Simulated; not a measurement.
Crystal: TiSi2.

```
Ti Si
1.0
     1.76511   -6.75928    0.00000
     1.76511    6.75928    0.00000
     0.00000    0.00000    3.56517
Ti Si
2 4
Direct
  0.10312 0.89688 0.25000
  0.89688 0.10312 0.75000
  0.75031 0.24969 0.25000
  0.24969 0.75031 0.75000
  0.44175 0.55825 0.25000
  0.55825 0.44175 0.75000
```

The cell comes from a database or a generator and needn't be the stable form of this composition.

Base run:

* Program: an electronic-structure code
* Functional: PBE
* Potentials or basis: all-electron LAPW, scalar-relativistic
* Cutoff: 212 eV (chosen from the basis error)
* Basis error allowed: 0.002 eV/atom
* k mesh: 8 × 8 × 8
* Occupations: fermi-dirac, width 0.05 eV
* Spin: no spin polarisation

Its results: pressure 1.8 GPa; largest force 0.190 eV/Å.

Problem. After a change of settings the same cell gave: pressure -5.4 GPa; largest force 0.108 eV/Å. Which change was it?
A. functional from PBE to PBEsol
B. functional from PBE to LDA
C. functional from PBE to r2SCAN

Solution. B.

LDA binds more tightly than PBE, so the same cell stands under less pressure.

Wall time of the runs with 6 atoms in the input: PBE band structure, 28 s; PBEsol band structure, 29 s; r2SCAN band structure, 32 s; LDA band structure, 33 s. They ran on 4 threads of Arm Neoverse V1. The times give a sense of scale, and aren't a controlled comparison. The hosts were shared, so the times are rough. The program was a development build.
